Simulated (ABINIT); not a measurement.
## TaRu in ABINIT: convergence with cutoff

Input of the first run (cutoff 7.5 Ha); the others differ in this setting and in those tied to it:

Contents of run.abi:

```
# Pseudopotentials
pp_dirpath "./"
pseudos "Ta.LDA_PW-JTH.xml, Ru.LDA_PW-JTH.xml"

# Structure
acell 6.0225571592 6.0225571592 6.0225571592
rprim
     1.0000000000     0.0000000000     0.0000000000
     0.0000000000     1.0000000000     0.0000000000
     0.0000000000     0.0000000000     1.0000000000
ntypat 2
znucl 73 44
natom 2
typat 1 2
xred
     0.5000000000     0.5000000000     0.5000000000
     0.0000000000     0.0000000000     0.0000000000

# Plane-wave basis
ecut 7.5
pawecutdg 52.4

# k points
kptopt 1
ngkpt 8 8 8
nshiftk 1
shiftk 0.0 0.0 0.0

# Exchange and correlation
ixc 7

# Bands and occupations
nband 19
occopt 7
tsmear 0.1 eV

# SCF cycle
nstep 100
tolvrs 1.0e-9

# Output
iomode 3
prtwf 0
prtden 0
prteig 0
prtebands 0
enunit 1
```

Potentials or basis: JTH PAW LDA v2.0.

The run is started by

```bash
$ abinit run.abi > log 2>&1
```

Hardware: 1 thread of Arm Neoverse V2, with other jobs on the host.

| cutoff | energy less the tightest run, at zero smearing (meV/atom) | SCF cycles | CPU time (s) | peak memory (GiB) |
| --- | --- | --- | --- | --- |
| 7.5 Ha | 2472.56 | 16 | 5.5 | 0.09 |
| 9.5 Ha | 364.67 | 16 | 7.3 | 0.09 |
| 11.5 Ha | 99.59 | 15 | 8.7 | 0.09 |
| 13.5 Ha | 49.77 | 19 | 12 | 0.09 |
| 16 Ha | 20.50 | 17 | 16 | 0.09 |
| 19 Ha | 13.61 | 17 | 18 | 0.1 |
| 22 Ha | 7.92 | 17 | 24 | 0.1 |
| 25.5 Ha | 2.18 | 16 | 30 | 0.11 |
| 30.5 Ha | 0.00 | 15 | 32 | 0.12 |

Not settled before the last step: the energy (to 1 meV/atom). The tightest run that finished is the yardstick and may itself not be fully converged.

 Spin-orbit coupling is left out, which matters for the levels of Ta.
